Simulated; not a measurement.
Crystal: SbAs.

```xyz
2
Lattice="2.0327 1.1736 3.7166 -2.0327 1.1736 3.7166 0.0000 -2.3472 3.7166" Properties=species:S:1:pos:R:3 pbc="T T T"
Sb    0.0000    0.0000    8.5954
As    0.0000    0.0000    2.5544
```

The cell is a database's computed one.

```yaml
Program: an electronic-structure code
Task: single point
Functional: PBEsol
Potentials_or_basis: all-electron LAPW, scalar-relativistic
Cutoff: 251 eV (chosen from the basis error)
Basis_error_allowed: 0.001 eV/atom
k_mesh: 8 × 8 × 8
Occupations: fermi-dirac, width 0.05 eV
Spin: no spin polarisation
```

On this cell: pressure -1.7 GPa; largest force 0.099 eV/Å; band gap on the k mesh none (metal or under the smearing width).

The same run follows on a disturbed copy (atoms moved at random, drawn with an rms of 0.05 Å):

```
CELL_PARAMETERS angstrom
2.03271 1.17359 3.71659
-2.03271 1.17359 3.71659
0.00000 -2.34718 3.71659
ATOMIC_POSITIONS crystal
Sb 0.77321 0.74806 0.78539
As 0.22505 0.23383 0.22833
```

Task: What does the disturbed cell give?

Result: The energy (extrapolated to zero smearing) moves by +7.2 meV/atom; pressure -1.9 GPa; largest force 0.335 eV/Å; band gap on the k mesh none (metal or under the smearing width).

Forces on the atoms (eV/Å):
```
Sb  -0.262  0.207 -0.024
As   0.262 -0.207  0.024
```

Stress tensor (GPa, compression positive):
```
-1.20 -0.54  1.24
-0.54 -1.96 -1.01
 1.24 -1.01 -2.67
```

Of two timed runs behind this (PBEsol single point; inputs of 2 atoms), the shorter needed 32 s of wall time and the longer 2.6 min, on one thread of Arm Neoverse V1. Launch command: `dft run input.yaml --threads 1 --pin off --max-ram 3072MiB --backend cpu --events-out ev --progress --plain --runs-dir out`. The hosts were shared, so the times are rough. The program was a development build.
